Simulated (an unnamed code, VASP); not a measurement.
# Na2S in VASP and in the unnamed code

File INCAR:

```
SYSTEM = Na2S
ALGO     = Fast           ! electronic algorithm
EDIFF    = 1E-6           ! SCF threshold, eV
ENCUT    = 520            ! plane-wave cutoff, eV
GGA      = PE             ! functional
ISIF     = 2              ! what is computed and relaxed
ISMEAR   = 0              ! smearing method
LASPH    = .True.         ! aspherical terms in the spheres
LCHARG   = .False.        ! write CHGCAR
LREAL    = .False.        ! projectors in reciprocal space
LWAVE    = .False.        ! write WAVECAR
NBANDS   = 29             ! bands
NELM     = 100            ! most SCF steps
PREC     = Accurate       ! precision mode
SIGMA    = 0.1            ! smearing width, eV
```

Contents of KPOINTS:

```
k-points
0
Gamma
  6 6 4
  0 0 0
```

File POSCAR:

```
Na2S
1.0
    4.6635340366      0.0000000000      0.0000000000
   -2.3317670183      4.0387389471      0.0000000000
    0.0000000000      0.0000000000      6.6359800000
Na S
4 2
Direct
    0.3333333300      0.6666666700      0.7500000000
    0.6666666700      0.3333333300      0.2500000000
    0.0000000000      0.0000000000      0.5000000000
    0.0000000000      0.0000000000      0.0000000000
    0.3333333300      0.6666666700      0.2500000000
    0.6666666700      0.3333333300      0.7500000000
```

Input for the unnamed code:

```yaml
crystal:
  lattice:
    - [4.6635340366, 0.0, 0.0]
    - [-2.3317670183, 4.0387389471, 0.0]
    - [0.0, 0.0, 6.63598]
  atoms:
    - { symbol: Na, position: [0.33333333, 0.66666667, 0.75] }
    - { symbol: Na, position: [0.66666667, 0.33333333, 0.25] }
    - { symbol: Na, position: [0.0, 0.0, 0.5] }
    - { symbol: Na, position: [0.0, 0.0, 0.0] }
    - { symbol: S, position: [0.33333333, 0.66666667, 0.25] }
    - { symbol: S, position: [0.66666667, 0.33333333, 0.75] }
basis:
  ecutwfc: 420
kpoints:
  mp_grid: { grid: [6, 6, 4] }
hamiltonian:
  xc: pbe
scf:
  occupations: { method: gaussian, width: 0.1 }
output:
  forces: true
  stress: true
  eigenvalues: true
```

The cell comes from a database or a generator and needn't be the stable form of this composition.

Alike in both runs: task single point; functional PBE; k mesh 6 × 6 × 4; occupations gaussian, width 0.1 eV; no spin polarisation.

|  | VASP | unnamed code |
| --- | --- | --- |
| version | VASP 6.6.1 | unnamed code |
| potentials or method | VASP PAW PBE potentials, release 64 (Na_pv, S) | scalar-relativistic, plane waves, PAW |
| plane-wave cutoff (eV) | 520 | 420 |
| valence electrons in the cell | 40 | 48 |

|  | VASP | unnamed code | unnamed code less VASP |
| --- | --- | --- | --- |
| gap on the k mesh at the Fermi level (eV) | 1.68 | 1.68 | -0.001 |
| least direct gap on the mesh (eV) | 1.68 | 1.68 | -0.001 |
| pressure (GPa) | 0.0 | 0.0 | -0.01 |

The two sets of potentials don't hold the same shells in valence.

As with any semilocal functional, this PBE gap is likely too small.

Cost of the runs:

|  | VASP | unnamed code |
| --- | --- | --- |
| wall time | not given | 1.3 s |
| run on | 1 core | 4 threads |
| processor | Intel Xeon Platinum 8259CL (Skylake/Cascade Lake) | Arm Neoverse V2 |
| launch command | `mpirun -np 1 vasp_std > vasp.out` | `dft run input.yaml --threads 4 --pin off --max-ram 5120MiB --backend cpu --events-out ev --progress --plain --runs-dir out` |

Each time is that of a single run on a host shared with other jobs, which can slow it. A time includes anything else that the run computed. The unnamed code was a development build. These times show the scale of the cost.
